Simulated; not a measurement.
**Calculated O-17 NMR of the central transition for YPO₄**

Cell: a computed structure from the Materials Project (it need not be an observed phase), taken as it stands.

Space group P6_222 (No. 180); a = 6.9604, c = 6.2924 Å, γ = 120.00°.

```
site  Wyckoff  site symmetry       x       y       z
   Y       3d            222  0.5000  0.5000  0.8333
   P       3c            222  0.5000  0.5000  0.3333
   O      12k              1  0.4452  0.3044  0.4858
```

One atom of each set is listed.

Level of theory: DFT, PBE, plane waves and PAW, scalar-relativistic, 420 eV cutoff, Γ-centred 4×4×4 k-points, Fermi–Dirac smearing 0.02 eV.

O-17 has I = 5/2 and Q = -25.58 mb (Pyykkö 2018); at 28.2 T its Larmor frequency is ν₀ = 162.8 MHz. Only the quadrupole interaction is simulated: positions count from each site's isotropic chemical shift, and J coupling is left out, as are shift anisotropy and dipolar coupling, which fast spinning averages.

Problem. Simulate the second-order pattern (fast magic-angle spinning, Gaussian broadening 0.1 kHz) of site O (1 P at 1.55 Å; also 2 Y at 2.33–2.50 Å).

Solution. The calculation gives C_Q = -4.81 MHz and η = 0.37, so ν_Q = 0.721 MHz and the centre of gravity lies at -5.47 ppm (-0.890 kHz).

| offset (kHz) | height |
| --- | --- |
| -2.281 | 0 |
| -2.207 | 2 |
| -2.133 | 7 |
| -2.060 | 9 |
| -1.986 | 9 |
| -1.912 | 9 |
| -1.838 | 9 |
| -1.764 | 10 |
| -1.691 | 12 |
| -1.617 | 23 |
| -1.543 | 36 |
| -1.469 | 41 |
| -1.395 | 46 |
| -1.322 | 57 |
| -1.248 | 86 |
| -1.174 | 94 |
| -1.100 | 77 |
| -1.026 | 69 |
| -0.953 | 66 |
| -0.879 | 66 |
| -0.805 | 68 |
| -0.731 | 73 |
| -0.657 | 84 |
| -0.584 | 100 |
| -0.510 | 88 |
| -0.436 | 71 |
| -0.362 | 62 |
| -0.288 | 56 |
| -0.215 | 51 |
| -0.141 | 33 |
| -0.067 | 7 |
| 0.007 | 0 |

At O V_zz points along its bond to P (within 2°).

Time and hardware: the run behind this (18 atoms in its input) took 21 s of wall time on one thread of AMD EPYC 9R14 (Zen 4). The command was `dft run input.yaml --threads 1 --pin off --max-ram 2560MiB --backend cpu --events-out ev --progress --plain --runs-dir out`. The host was shared, so the time is rough. The program was a development build.
